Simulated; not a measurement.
## Two runs on SrHfN₂

The cell is the one relaxed in the Materials Project (mp-9383), not relaxed further here; entries there can be hypothetical.

First run: DFT, PBE, PAW with the program's default frozen-core files, scalar-relativistic.

Command: `dft run input.yaml --threads 1 --pin off --max-ram 4096MiB --backend cpu --events-out ev --progress --plain --runs-dir out` The run took about 38 s on 1 thread of a shared machine.

```yaml
crystal:
  lattice:
    - [1.6783631056, 0.9690033908, 5.9220280018]
    - [-1.6783631056, 0.9690033908, 5.9220280018]
    - [0.0, -1.9380067816, 5.9220280018]
  atoms:
    - { symbol: Sr, position: [0.0, 0.0, 0.0] }
    - { symbol: Hf, position: [0.5, 0.5, 0.5] }
    - { symbol: "N", position: [0.232632, 0.232632, 0.232632] }
    - { symbol: "N", position: [0.767368, 0.767368, 0.767368] }
kpoints:
  mp_grid: { grid: [10, 10, 10] }
  band_path:
    path:
      - [0.0, 0.0, 0.0]
      - [0.5, 0.5, 0.5]
      - [0.8154841471, 0.1845158529, 0.5]
      - [0.5, -0.1845158529, 0.1845158529]
      - [0.5, 0.0, 0.0]
      - [0.0, 0.0, 0.0]
      - [0.3422579265, -0.3422579265, 0.0]
      - [0.6577420735, 0.0, 0.3422579265]
      - [0.5, 0.0, 0.5]
    npoints: 14
scf:
  occupations: { method: fermi_dirac, width: 0.01 }
hamiltonian:
  xc: pbe
  pseudopotentials: { kind: paw }
output:
  forces: true
  stress: true
  eigenvalues: true
  efg: { contact_densities: true }
  populations: true
  bader: true
  dos: { projected: true, de: 0.2, e_range: [-14, 8] }
  write_density: true
  write_potential: true
  elf: true
  volumetric_format: npy
```

Result: converged; pressure 0.34 GPa; largest force 0.120 eV/Å; gap on the k mesh 0.31 eV; 8 SCF iterations.

Spin–orbit coupling is left out, though it moves levels of the heavy atoms by tenths of an eV or more.

A second input differs as follows:

```diff
@@ -24,5 +24,7 @@
     npoints: 14
 scf:
-  occupations: { method: fermi_dirac, width: 0.01 }
+  occupations: { method: fermi_dirac, width: 0.3 }
+  n_extra_bands: 0
+  max_iter: 100
 hamiltonian:
   xc: pbe
@@ -34,9 +36,3 @@
   efg: { contact_densities: true }
   populations: true
-  bader: true
-  dos: { projected: true, de: 0.2, e_range: [-14, 8] }
-  write_density: true
-  write_potential: true
-  elf: true
-  volumetric_format: npy
```

Task: What is wrong with it, and what does the program do?

Result: The fault is too few bands. The run refused before any iteration. The log ends:
```
Error: inconsistent input (scf.n_extra_bands, scf.occupations.method): n_bands = 23 leaves no empty band above the 23 bands per channel that the deck's 46 electrons occupy, and the occupations search for the Fermi level (a smearing at a finite width, or tetrahedra): a level found among occupied bands alone can fill a metal as an insulator; raise scf.n_extra_bands until at least 24 bands are solved (omitted, it auto-derives to 30) (see scf.n_extra_bands in the input reference)
```
